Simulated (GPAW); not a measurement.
## CdI2 in GPAW: convergence with basis set

CdI2:

```xyz
3
Lattice="4.2440 0.0000 0.0000 -2.1220 3.6754 0.0000 0.0000 0.0000 6.8590" Properties=species:S:1:pos:R:3 pbc="T T T"
I     2.1220    1.2251    5.1497
I     0.0000    2.4503    1.7093
Cd    0.0000    0.0000    0.0000
```

| Quantity | Value |
| --- | --- |
| Program | GPAW 26.7.0 |
| Task | convergence study |
| Functional | RPBE |
| Potentials or basis | the program's PAW data sets (release 1.2.1) made for this functional |
| Basis | lcao:sz(dzp) |
| Grid spacing | 0.16 Å |
| k mesh | 6 × 6 × 3 |
| Occupations | fermi-dirac, width 0.05 eV |
| Spin | no spin polarisation |

These are the settings of the first run; the series varies basis set, with any setting tied to it.

Hardware: 1 thread of Arm Neoverse V2, with other jobs on the host.

```csv
basis set,"energy less the tightest run, at zero smearing (meV/atom)",largest force (eV/Å),gap on the mesh (eV),SCF cycles,CPU time (s),peak memory (GiB)
lcao:sz(dzp),600.41,0.644,2.780,8,18,0.25
lcao:szp(dzp),473.43,0.467,2.915,8,36,0.26
lcao:dz(dzp),402.56,0.407,2.678,8,26,0.25
lcao:dzp,315.34,0.300,2.688,9,51,0.27
fd,-6.64,0.222,2.543,12,71,0.46
pw,0.00,0.205,2.543,10,20,0.19
```

Against the tightest run, the gap on the mesh stays within 0.01 eV from fd on. Not settled before the last step: the energy (to 1 meV/atom), the largest force (to 0.005 eV/Å). The tightest run that finished is the yardstick and may itself not be fully converged.

Caveat, for the tightest run too: spin-orbit coupling is left out, which moves the levels of the heavy elements; an odd mesh through Γ misses points on the zone boundary, where band edges often lie.
